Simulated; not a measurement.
Al2O3:

```
Al O
1.0
     1.50084    0.86651    5.76671
    -1.50084    0.86651    5.76671
     0.00000   -1.73302    5.76671
Al O
2 3
Direct
  0.30674 0.30674 0.30674
  0.80706 0.80706 0.80706
  0.19349 0.19349 0.19349
  0.41788 0.41788 0.41788
  0.97183 0.97183 0.97183
```

Measurements of this composition are mostly on another form, of space group No. 167.

Base run:

```yaml
Program: an electronic-structure code
Functional: PBE
Potentials_or_basis: PseudoDojo standard (PBE files)
Cutoff: 1143 eV
Density_cutoff: 4572 eV
k_mesh: 10 × 10 × 10
Occupations: fermi-dirac, width 0.05 eV
Spin: no spin polarisation
```

Its results: band gap on the k mesh 4.35 eV, direct; pressure 6.7 GPa; largest force 0.076 eV/Å.

Question: The run is repeated on the same cell with these changes: potentials or basis from PseudoDojo standard (PBE files) to NC; cutoff from 1143 eV to 1240 eV (not typed: the program's choice for these potentials). What comes out?

Answer: Band gap on the k mesh 4.32 eV, direct; pressure 7.5 GPa; largest force 0.085 eV/Å.

A k mesh can miss the band edges.

Of two timed runs behind this (PBE single point; inputs of 5 atoms), the shorter took 12 s of wall time and the longer 14 s, on 2 threads of Arm Neoverse V2. The hosts were shared, and the program was a development build.
